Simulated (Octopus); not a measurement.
# Sn2Ir (Fm-3m) in Octopus: notebook

One crystal, Sn2Ir, is run at these levels: PBE, PBE+D2, PBE+D3, PBE+D3(BJ), PBE+D3M(BJ), PBE+TS; tasks: single point.

All numbers are computed with Octopus 16.4; they aren't measurements. Logs are shortened: lines on timing, memory, paths and dates and some standing lists are left out, and cuts for length are marked.

### Step 1. The crystal as given

It takes space group Fm-3m (No. 225, cubic). The conventional cell has a = 6.338 Å, b = 6.338 Å, c = 6.338 Å, α = 90.00°, β = 90.00°, γ = 90.00°. Ir (site symmetry m-3m) is surrounded by 8 Sn at 2.74 Å. Sn (site symmetry -43m) is surrounded by 4 Ir at 2.74 Å.

### Step 2. Single point, PBE, 21.22 Å³/atom

Input file inp:

```
CalculationMode = gs
UnitsOutput = eV_Angstrom
PeriodicDimensions = 3
ExperimentalFeatures = yes
PseudopotentialSet = pseudodojo_pbe
%LatticeParameters
 1*angstrom | 1*angstrom | 1*angstrom
%
%LatticeVectors
 0 | 3.169 | 3.169
 3.169 | 0 | 3.169
 3.169 | 3.169 | 0
%
%ReducedCoordinates
 "Ir" | 0 | 0 | 0
 "Sn" | 0.75 | 0.75 | 0.75
 "Sn" | 0.25 | 0.25 | 0.25
%
%Spacing
 0.15453941*angstrom | 0.15453941*angstrom | 0.15453941*angstrom
%
DerivativesOrder = 8
%KPointsGrid
 6 | 6 | 6
%
KPointsUseSymmetries = yes
XCFunctional = gga_x_pbe + gga_c_pbe
SmearingFunction = fermi_dirac
Smearing = 0.05*eV
ExtraStates = 9
Eigensolver = chebyshev_filter
ConvRelDens = 1e-6
MaximumIter = 120
```

Potentials or basis: pseudodojo_pbe (PseudoDojo 0.5, PBE).

On the command line:

```bash
$ OMP_NUM_THREADS=1 octopus > out.log
```

out.log:

```text
Running octopus

[... 13 lines left out ...]

Input: [AllElectronType = no]
Input: [PseudopotentialSet = pseudodojo_pbe]
Reading Coordinates from ReducedCoordinates block

****************************** Species *******************************
  Species 'Ir'
    type             : pseudopotential
    file             : 'Ir.upf'
    file format      : UPF2
    valence charge   : 17.0
    atomic number    :  77
    form on file     : kleinman-bylander
    lmax             : 3
    llocal           : -1
    projectors per l : 2
    total projectors : 8
    application form : kleinman-bylander
    orbitals         : 10
    bound orbitals   : 10

  Species 'Sn'
    type             : pseudopotential
    file             : 'Sn.upf'
    file format      : UPF2
    valence charge   : 14.0
    atomic number    :  50
    form on file     : kleinman-bylander
    lmax             : 2
    llocal           : -1
    projectors per l : 2
    total projectors : 6
    application form : kleinman-bylander
    orbitals         :  9
    bound orbitals   :  9

**********************************************************************

***************************** Symmetries *****************************
Space group No.  225
International: Fm-3m
Schoenflies: Oh^5
Info: The system has    48 symmorphic symmetries that can be used.
  Index                Rotation matrix                      Fractional translations
    1 :     1   0   0     0   1   0     0   0   1      0.000000    0.000000    0.000000
    2 :    -1   0   0     0  -1   0     0   0  -1      0.000000    0.000000    0.000000
    3 :     1   0  -1     1   0   0     1  -1   0      0.000000    0.000000    0.000000
    4 :    -1   0   1    -1   0   0    -1   1   0      0.000000    0.000000    0.000000
    5 :     0   1  -1     1   0  -1     0   0  -1      0.000000    0.000000    0.000000
    6 :     0  -1   1    -1   0   1     0   0   1      0.000000    0.000000    0.000000
[... 40 lines left out ...]
   47 :     0   1  -1    -1   1   0     0   1   0      0.000000    0.000000    0.000000
   48 :     0  -1   1     1  -1   0     0  -1   0      0.000000    0.000000    0.000000
Info: The system also has     0 nonsymmorphic symmetries (not used for electrons).
**********************************************************************

Input: [CurvMethod = curv_affine]
Input: [DerivativesStencil = stencil_stargeneral]

****************************** Lattice *******************************
  Lattice Vectors [A]
    0.000000    3.169000    3.169000
    3.169000    0.000000    3.169000
    3.169000    3.169000    0.000000
  Cell volume =            63.6498 [A^3]
  Reciprocal-Lattice Vectors [A^-1]
   -0.991351    0.991351    0.991351
    0.991351   -0.991351    0.991351
    0.991351    0.991351   -0.991351
  Cell angles [degree]
    alpha =   60.000
    beta  =   60.000
    gamma =   60.000
**********************************************************************

Checking if the generated full k-point grid is symmetric

    16 k-points generated from parameters :
 ---------------------------------------------------
    n =    6    6    6

    s1  =  0.00  0.00  0.00

   index |      weight  |             coordinates              |
       1 |     0.004630 |    0.000000    0.000000    0.000000  |
       2 |     0.037037 |    0.166667    0.000000    0.000000  |
       3 |     0.027778 |    0.166667    0.166667    0.000000  |
       4 |     0.055556 |   -0.166667    0.166667    0.000000  |
       5 |     0.111111 |   -0.166667    0.166667    0.166667  |
       6 |     0.037037 |    0.333333    0.000000    0.000000  |
[... 8 lines left out ...]
      15 |     0.055556 |   -0.333333    0.500000    0.166667  |
      16 |     0.013889 |    0.500000    0.500000    0.000000  |

Input: [SmearingFunction = fermi_dirac]
Input: [SymmetrizeDensity = yes]

******************************* States *******************************
Total electronic charge  =       45.000
Number of states         =       32
States block-size        =        4
**********************************************************************
[... 5 lines left out ...]
Simulation Box:
  Type = parallelepiped
  Lengths [A] = (   4.482,   4.482,   4.482)
Main mesh:
  Spacing [A] = ( 0.155, 0.155, 0.155)    volume/point [A^3] =      0.00261
  # inner mesh =      24389
  # total mesh =      76653
  Grid Cutoff [eV] =  1574.505429    Grid Cutoff [Ry] =   115.724025
**********************************************************************

Input: [StatesPack = yes]
Input: [StatesOrthogonalization = cholesky_serial]

**************************** Theory Level ****************************
Input: [TheoryLevel = kohn_sham]

Exchange-correlation:
  Exchange
    Perdew, Burke & Ernzerhof (GGA)
    [1] J. P. Perdew, K. Burke, and M. Ernzerhof.,  Phys. Rev. Lett. 77, 3865 (1996)
    [2] J. P. Perdew, K. Burke, and M. Ernzerhof.,  Phys. Rev. Lett. 78, 1396 (1997)
  Correlation
    Perdew, Burke & Ernzerhof (GGA)
    [1] J. P. Perdew, K. Burke, and M. Ernzerhof.,  Phys. Rev. Lett. 77, 3865 (1996)
    [2] J. P. Perdew, K. Burke, and M. Ernzerhof.,  Phys. Rev. Lett. 78, 1396 (1997)

**********************************************************************
[... 5 lines left out ...]
**********************************************************************

Info: FFT grid dimensions       = 29 x 29 x 29
      Total grid size           = 24389 (      0.2 MiB )
      Inefficient FFT grid. A better grid would be: 30 30 30
Input: [FilterPotentials = filter_TS]
Info: Pseudopotential for Ir
  Radii for localized parts:
    local part     =  1.2 A
    non-local part =  1.6 A
    orbitals       =  5.3 A

Info: Pseudopotential for Sn
  Radii for localized parts:
    local part     =  1.4 A
    non-local part =  1.5 A
    orbitals       =  6.2 A

Input: [RelativisticCorrection = non_relativistic]
[... 11 lines left out ...]
      Block       2 contains       4 states:       5 -       8
      Block       3 contains       4 states:       9 -      12
      Block       4 contains       4 states:      13 -      16
      Block       5 contains       4 states:      17 -      20
      Block       6 contains       4 states:      21 -      24
      Block       7 contains       4 states:      25 -      28
      Block       8 contains       4 states:      29 -      32
Info: Ground-state allocation done.
Info: Could not find 'restart/gs' directory for restart.
[... 18 lines left out ...]
** Warning:
**   Cannot do LCAO for all states because there are not enough atomic orbitals.
**   Required: 32. Available: 28. 4 orbitals will be randomized.

Info: Unnormalized total charge =     45.013975
Info: Renormalized total charge =     45.000000

** Warning:
**   Symmetrization discrepancy ratio (scalar) =  3.02071E-06

Info: Setting up Hamiltonian.
Info: Performing initial LCAO calculation with     28 orbitals.
Info: Getting Hamiltonian matrix elements.

Eigenvalues [eV]
 #st  Spin   Eigenvalue      Occupation
#k =       1, k = (  0.000000,  0.000000,  0.000000)
   1   --   -85.152360       2.000000
   2   --   -42.024454       2.000000
   3   --   -42.024338       2.000000
   4   --   -42.024338       2.000000
   5   --   -12.511038       2.000000
   6   --   -12.511038       2.000000
[... 20 lines left out ...]
  27   --    12.875887       2.000000
  28   --    15.953387       0.000000
#k =       2, k = (  0.166667,  0.000000,  0.000000)
   1   --   -85.122153       2.000000
   2   --   -41.999125       2.000000
   3   --   -41.999023       2.000000
   4   --   -41.677574       2.000000
   5   --   -11.904361       2.000000
   6   --   -11.902862       2.000000
[... 20 lines left out ...]
  27   --    13.388319       1.997992
  28   --    17.631781       0.000000
[... 14 further k-points ...]
Fermi energy =    13.733466 eV
Generating random wavefunctions for states       29 and above
Orthogonalizing wavefunctions.
Info: Ground-state restart information will be written to 'restart/gs'.
Info: SCF using complex wavefunctions.
Info: Starting SCF iteration.

** Warning:
**   Symmetrization discrepancy ratio (scalar) =  2.55270E-02

*********************** SCF CYCLE ITER #    1 ************************
 etot  = -7.49989570E+03 abs_ev   =  1.82E+02 rel_ev   =  2.99E-01
 ediff =        2.76E+02 abs_dens =  2.47E+00 rel_dens =  5.48E-02
Matrix vector products: 400
Converged eigenvectors: 0

#  State  KPoint  Eigenvalue [eV]  Occupation    Error
      1       1      -85.153699    2.000000   ( 2.0E-06)
      1       2      -85.153695    2.000000   ( 2.2E-05)
      1       3      -85.153694    2.000000   ( 3.3E-05)
      1       4      -85.153691    2.000000   ( 6.6E-05)
      1       6      -85.153688    2.000000   ( 6.6E-05)
      1       5      -85.153688    2.000000   ( 1.5E-04)
      1       7      -85.153685    2.000000   ( 6.2E-05)
      1      10      -85.153685    2.000000   ( 5.9E-05)

  [output of 340 eigenvalues skipped: maximum error = 1.1E-01]
[... 21 lines left out ...]
     32       1     1397.820212    0.000000   ( 4.7E+01)
     32       7     1416.187786    0.000000   ( 4.7E+01)
     32      16     1478.316742    0.000000   ( 4.7E+01)
     32       6     1555.501245    0.000000   ( 4.6E+01)
     32      13     1580.685771    0.000000   ( 4.6E+01)
     32      14     1702.934834    0.000000   ( 4.5E+01)
     32       9     1707.326488    0.000000   ( 4.5E+01)
     32       8     1754.183048    0.000000   ( 4.4E+01)

Density of states:

---%------------------------------------------------------------------
---%------------------------------------------------------------------
---%------------------------------------------------------------------
---%------------------------------------------------------------------
---%------------------------------------------------------------------
---%%-----------------------------------------------------------------
---%%-----------------------------------------------------------------
---%%-----------------------------------------------------------------
--%%%-----------------------------------------------------------------
%-%%%-----------------------------------------------------------------
    ^

Fermi energy =     8.255690 eV

**********************************************************************

*********************** SCF CYCLE ITER #    2 ************************
 etot  = -7.39838405E+03 abs_ev   =  2.31E+01 rel_ev   =  3.94E-02
 ediff =        3.73E+00 abs_dens =  1.70E+00 rel_dens =  3.78E-02
Matrix vector products: 400
Converged eigenvectors: 0
[... 151 lines left out ...]
*********************** SCF CYCLE ITER #   15 ************************
 etot  = -7.42332598E+03 abs_ev   =  1.66E-04 rel_ev   =  2.74E-07
 ediff =        1.75E-05 abs_dens =  9.00E-06 rel_dens =  2.00E-07
Matrix vector products: 400
Converged eigenvectors: 77

#  State  KPoint  Eigenvalue [eV]  Occupation    Error
      1       1      -83.560257    2.000000   ( 1.6E-08)
      1       2      -83.560253    2.000000   ( 1.7E-08)
      1       3      -83.560251    2.000000   ( 2.1E-08)
      1       4      -83.560248    2.000000   ( 2.6E-08)
      1       5      -83.560245    2.000000   ( 2.0E-08)
      1       6      -83.560245    2.000000   ( 2.4E-08)
      1      10      -83.560241    2.000000   ( 1.9E-08)
      1       7      -83.560241    2.000000   ( 2.7E-08)

  [output of 341 eigenvalues skipped: maximum error = 2.4E-07]
[... 21 lines left out ...]
     32       8       20.056145    0.000000   ( 3.9E-01)
     31       6       20.164159    0.000000   ( 1.7E-02)
     32      12       20.212677    0.000000   ( 1.5E-01)
     32      13       20.227553    0.000000   ( 9.9E-02)
     32       7       20.425360    0.000000   ( 7.7E-02)
     32      15       20.498323    0.000000   ( 2.2E-02)
     32       6       20.977028    0.000000   ( 7.1E-02)
     32      11       21.656029    0.000000   ( 3.6E-01)

Density of states:

----------------------------------------------%-----------------------
----------------------------------------------%-----------------------
----------------------------------------------%-----------------------
----------------------------------------------%-----------------------
----------------------------------------------%-----------------------
----------------------------------------------%-----------------------
----------------------------------------------%-----------------------
----------------------------%-----------------%------------%----------
----------------------------%-----------------%-----------%%---%%-----
%---------------------------%-----------------%--------%-%%%%%%%%%%%%-
                                                            ^

Fermi energy =     8.152223 eV

**********************************************************************

Info: SCF converged in   15 iterations

** Warning:
**   Some of the states are not fully converged!

Info: Number of matrix-vector products:       6000
Info: Finished writing information to 'restart/gs'.

Octopus emitted 19 warnings.
```

Run time: 5.2 min. Hardware: 1 thread of Arm Neoverse V1, shared host; peak memory 0.72 GiB.

Results:

* Free energy: -7423.3426 eV
* Band gap on the k mesh: none (metal or under the smearing width)

### Step 3. Single point, PBE+D2, 21.22 Å³/atom

inp: that of step 2 with these lines changed.

```diff
@@ -27,2 +27,4 @@
 XCFunctional = gga_x_pbe + gga_c_pbe
+VDWCorrection = vdw_d2
+VDWD3Functional = "pbe"
 SmearingFunction = fermi_dirac
```

Potentials or basis: pseudodojo_pbe (PseudoDojo 0.5, PBE).

On the command line:

```bash
$ OMP_NUM_THREADS=1 octopus > out.log
```

It took 5.2 min on 1 thread of Arm Neoverse V1, shared host; peak memory 0.72 GiB.

It converged, with:

```yaml
Free_energy: -7424.4178 eV
Band_gap_on_the_k_mesh: none (metal or under the smearing width)
```

Caveat: pairwise dispersion overbinds metals, which lowers pressure and volume.

### Step 4. Single point, PBE+D3, 21.22 Å³/atom

inp: that of step 3 with these lines changed.

```diff
@@ -27,3 +27,3 @@
 XCFunctional = gga_x_pbe + gga_c_pbe
-VDWCorrection = vdw_d2
+VDWCorrection = vdw_d3_zero_damping
 VDWD3Functional = "pbe"
```

On the command line:

```bash
$ OMP_NUM_THREADS=1 octopus > out.log
```

Run time: 5.1 min. Hardware: 1 thread of Arm Neoverse V1, shared host; peak memory 0.72 GiB.

The run converged. Its results:

```yaml
Free_energy: -7424.3880 eV
Band_gap_on_the_k_mesh: none (metal or under the smearing width)
```

Caveat: pairwise dispersion overbinds metals, which lowers pressure and volume.

### Step 5. Single point, PBE+D3(BJ), 21.22 Å³/atom

inp: that of step 4 with these lines changed.

```diff
@@ -27,3 +27,3 @@
 XCFunctional = gga_x_pbe + gga_c_pbe
-VDWCorrection = vdw_d3_zero_damping
+VDWCorrection = vdw_d3_bj
 VDWD3Functional = "pbe"
@@ -35 +35,6 @@
 MaximumIter = 120
+%Output
+ density | cube
+ elf | cube
+ potential | cube
+%
```

On the command line:

```bash
$ OMP_NUM_THREADS=1 octopus > out.log
```

Run time: 5.1 min. Hardware: 1 thread of Arm Neoverse V1, shared host; peak memory 0.72 GiB.

The run converged. Its results:

```
Free energy            : -7424.8251 eV
Band gap on the k mesh : none (metal or under the smearing width)
```

Caveat: pairwise dispersion overbinds metals, which lowers pressure and volume.

### Step 6. Single point, PBE+D3M(BJ), 21.22 Å³/atom

inp: that of step 5 with these lines changed.

```diff
@@ -27,3 +27,3 @@
 XCFunctional = gga_x_pbe + gga_c_pbe
-VDWCorrection = vdw_d3_bj
+VDWCorrection = vdw_d3m_bj
 VDWD3Functional = "pbe"
@@ -35,6 +35 @@
 MaximumIter = 120
-%Output
- density | cube
- elf | cube
- potential | cube
-%
```

Potentials or basis: pseudodojo_pbe (PseudoDojo 0.5, PBE).

On the command line:

```bash
$ OMP_NUM_THREADS=1 octopus > out.log
```

Run time: 5.2 min. Hardware: 1 thread of Arm Neoverse V1, shared host; peak memory 0.72 GiB.

Results (log left out):

* Free energy: -7428.1513 eV
* Band gap on the k mesh: none (metal or under the smearing width)

Caveat: pairwise dispersion overbinds metals, which lowers pressure and volume.

### Step 7. Single point, PBE+TS, 21.22 Å³/atom

inp: that of step 6 with these lines changed.

```diff
@@ -27,4 +27,3 @@
 XCFunctional = gga_x_pbe + gga_c_pbe
-VDWCorrection = vdw_d3m_bj
-VDWD3Functional = "pbe"
+VDWCorrection = vdw_ts
 SmearingFunction = fermi_dirac
```

On the command line:

```bash
$ OMP_NUM_THREADS=1 octopus > out.log
```

Wall time 5.4 min (1 thread of Arm Neoverse V1, shared host); peak memory 0.71 GiB.

The run converged. Its results:

| Item | Value |
| --- | --- |
| Free energy | -7424.6089 eV |
| Band gap on the k mesh | none (metal or under the smearing width) |

Caveat: the TS correction of this program wasn't checked against another; pairwise dispersion overbinds metals, which lowers pressure and volume.
